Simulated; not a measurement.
**MnIr: strain energy, fitted**

MnIr, P4/mmm, a = 2.624 Å, c = 3.615 Å. The structure is a Materials Project entry; whether it is the stable form wasn't checked. The program: PBEsol, PAW, 420 eV, Γ-centred 20×20×14 mesh on 2 atoms, Gaussian smearing 0.10 eV; collinear spin, largest moment 1.2 μB. Series: uniaxial strain along c, with a, b and atoms relaxed; x is the strain in per cent. y is the free energy over the unstrained cell, V0 = 12.447 Å³/atom.

```
x (%) y (meV/atom)
 -6.0             ?
 -4.0         26.29
 -2.0          6.39
  0.0          0.00
  2.0          5.95
  4.0         23.33
  6.0         51.61
```

Fit y = c2 x² + c3 x³ to the other rows, turn c2 into a modulus, and predict the missing energy.

Least squares on the rows shown. y = 1.5561 x² − 0.020841 x³. In eV per unit strain² c2 is 15.56; this is Young's modulus along the axis (E = ½ Y V0 ε²): 2 × 15.56 × 160.2 / (12.447) = 401 GPa. At x = -6.0 the fit asked for gives 60.52 meV/atom. The run gave 60.38 meV/atom, so the fit is 0.14 meV/atom too high, within twice the rms miss on the fitted rows (0.13 meV/atom).

Only parallel moments were tried here. The moments are parallel here; the real alloy orders antiferromagnetically, with another cell and stiffness. Spin–orbit coupling is left out, which can shift energies with elements as heavy as these.

Cost: 7 runs of about 17 core-minutes in all, on Intel Xeon Platinum 8259CL (Skylake/Cascade Lake) (shared hosts).